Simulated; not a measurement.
K2La2Ti3O10: field gradients at two levels of theory

Cell: a Materials Project structure (computed, not necessarily an observed phase), taken as it stands.

Space group I4/mmm (No. 139); a = 3.9112, c = 30.0576 Å.

| site | Wyckoff | site symmetry | x | y | z |
| --- | --- | --- | --- | --- | --- |
| K | 4e | 4mm | 0.0000 | 0.0000 | 0.2923 |
| La | 4e | 4mm | 0.0000 | 0.0000 | 0.4284 |
| Ti5 | 4e | 4mm | 0.0000 | 0.0000 | 0.1399 |
| Ti7 | 2a | 4/mmm | 0.0000 | 0.0000 | 0.0000 |
| O8 | 4e | 4mm | 0.0000 | 0.0000 | 0.8014 |
| O10 | 8g | 2mm. | 0.5000 | 0.0000 | 0.3735 |
| O14 | 4e | 4mm | 0.0000 | 0.0000 | 0.9358 |
| O15 | 4c | mmm. | 0.5000 | 0.0000 | 0.0000 |

One atom of each set is listed; the run and its k-mesh use a cell of 17 atoms with edges of 15.28, 15.28, 15.28 Å.

First run. All values are calculated (DFT, PBE, plane waves and PAW, scalar-relativistic, 420 eV cutoff, Γ-centred 7×7×7 k-points, Fermi–Dirac smearing 0.02 eV), not measured.

| site | V_zz (10²¹ V/m²) | η |
| --- | --- | --- |
| K | 1.14 | 0.00 |
| La | 2.20 | 0.00 |
| Ti5 | -2.67 | 0.00 |
| Ti7 | -2.88 | 0.00 |
| O8 | -1.73 | 0.00 |
| O10 | 2.04 | 0.94 |
| O14 | -0.81 | 0.00 |
| O15 | -0.40 | 0.04 |

Second run. The same atoms and settings, except that the functional is r2SCAN and the cutoff is 500 eV.

(1) What does the second run give?

## Answers

(1) 

| site | V_zz | η | change of V_zz |
| --- | --- | --- | --- |
| K | 1.29 | 0.00 | +0.15 |
| La | 1.99 | 0.00 | -0.21 |
| Ti5 | -2.42 | 0.00 | +0.25 |
| Ti7 | -2.92 | 0.00 | -0.04 |
| O8 | -1.41 | 0.00 | +0.32 |
| O10 | 2.15 | 0.82 | +0.11 |
| O14 | -0.61 | 0.00 | +0.20 |
| O15 | -0.57 | 0.69 | -0.17 |

The largest change of V_zz is on O8, from -1.73 to -1.41. In per cent, |V_zz| changes by +13 on K, -10 on La, -9 to +1 on Ti, -25 to +6 on O (all sites that start above 0.5). Where |V_zz| stays above 0.1, η moves most on O15, from 0.04 to 0.69.

Without spin–orbit coupling (the program notes it for La) the gradients can shift by some per cent, and by up to a factor of two, as the program warns.
For the second run: The largest force is 0.6 eV/Å, so the atoms aren't at the calculated equilibrium and relaxing them would move these values.

Cost: of two timed runs behind this (inputs of 17 atoms), the shorter took 70 s of wall time and the longer 2.3 min, on one thread of Arm Neoverse V2. Launch command: `dft run input.yaml --threads 1 --pin off --max-ram 2560MiB --backend cpu --events-out ev --progress --plain --runs-dir out`. The hosts were shared, and the program was a development build.
